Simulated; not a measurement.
Crystal: Ti.

```
CELL_PARAMETERS angstrom
4.56737 0.00000 0.00000
-2.28369 3.95546 0.00000
0.00000 0.00000 2.82624
ATOMIC_POSITIONS crystal
Ti 0.66667 0.33333 0.50000
Ti 0.33333 0.66667 0.50000
Ti 0.00000 0.00000 0.00000
```

This isn't the form of Ti at room conditions, which is hcp.

Base run:

- Program: an electronic-structure code
- Functional: PBEsol
- Potentials or basis: built-in PAW
- Cutoff: 420 eV (not typed: the program's choice for these potentials)
- k mesh: 7 × 7 × 9
- Occupations: fermi-dirac, width 0.05 eV
- Spin: no spin polarisation
- Hubbard terms: Ti d U = 8 eV

Its results: band gap on the k mesh none (metal or under the smearing width); pressure 36.2 GPa.

Q: The run is repeated on the same cell with these changes: hubbard terms from Ti d U = 8 eV to Ti d U = 5 eV. What comes out?

A: Band gap on the k mesh none (metal or under the smearing width); pressure 4.5 GPa.

Caveats: U without spin polarisation on a metal has little footing; the PAW data sets come from PBE, with cores solved anew for the run's functional, which leaves a small shift of forces and pressure; the U is typed as a test and isn't derived for this compound; the pressure on the cell as given is tens of GPa (some runs).

Of two timed runs behind this (PBEsol+U single point; inputs of 3 atoms), the shorter needed 3.3 s of wall time and the longer 20 s, on 2 threads of Arm Neoverse V2. Launch command: `dft run input.yaml --threads 2 --pin off --max-ram 5632MiB --backend cpu --events-out ev --progress --plain --runs-dir out`. The hosts were shared, so the times are rough. The program was a development build.
